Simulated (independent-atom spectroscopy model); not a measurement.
**SrNbNO₂: photoelectron survey**

Material: SrNbNO₂, density 5.49 g/cm³ (from a DFT-relaxed cell). Simulated survey. Each area is atoms × Dirac-Hartree-Slater cross section × dipole angular factor (unpolarised light) × TPP-2M mean free path, with flat transmission and tabulated elemental binding energies, so there are no chemical shifts. The TPP-2M gap parameter is set to 0, which shortens the paths if the solid is an insulator. At this photon energy non-dipole terms are ignored and TPP-2M is extrapolated. Listed are full shells bound by more than 14 eV, with kinetic energy above 150 eV and area above 1 % of the strongest (a doublet is listed only if both partners pass the cuts on binding and kinetic energy, and then whole if its stronger partner passes 1 %); Auger lines and the 2s levels of N, O and F are left out, and shallow levels are bands in real solids.

Input settings:

```yaml
task: "xps"
elements: ["Sr", "Nb", "N", "O"]
counts: [1, 1, 1, 2]
density: 5.49   # g/cm^3
photon_energy: 5414.7   # eV
source_analyser_angle: 60   # deg
valence_electrons: 24
tpp_gap_parameter: 0.0   # eV
```

Conditions: photon energy 5414.7 eV, 60° between source and analyser.

Peaks as binding energy (eV) (assignment, relative intensity): 20.1 (Sr 4p3/2, 1.8), 21.6 (Sr 4p1/2, 0.98), 30.8 (Nb 4p3/2, 3.0), 32.6 (Nb 4p1/2, 1.7), 38.9 (Sr 4s, 2.1), 56.4 (Nb 4s, 3.0), 134.2 (Sr 3d5/2, 2.5), 136.0 (Sr 3d3/2, 1.7), 202.3 (Nb 3d5/2, 4.5), 205.0 (Nb 3d3/2, 3.2), 270.0 (Sr 3p3/2, 14.8), 280.3 (Sr 3p1/2, 8.1), 358.7 (Sr 3s, 13.4), 360.6 (Nb 3p3/2, 20.9), 376.1 (Nb 3p1/2, 11.4), 401.6 (N 1s, 3.3), 466.6 (Nb 3s, 16.6), 532.0 (O 1s, 11.3), 1940.0 (Sr 2p3/2, 79.6), 2007.0 (Sr 2p1/2, 42.9), 2216.0 (Sr 2s, 52.7), 2371.0 (Nb 2p3/2, 100.0), 2465.0 (Nb 2p1/2, 53.7), 2698.0 (Nb 2s, 54.7).

Task: How do the shares of the listed intensity compare with the atomic fractions?

Result: Nb: 53.7 % of the intensity, 20.0 % of the atoms; Sr: 43.4 % of the intensity, 20.0 % of the atoms; O: 2.2 % of the intensity, 40.0 % of the atoms; N: 0.7 % of the intensity, 20.0 % of the atoms. Subshell cross sections and mean free paths differ from peak to peak.
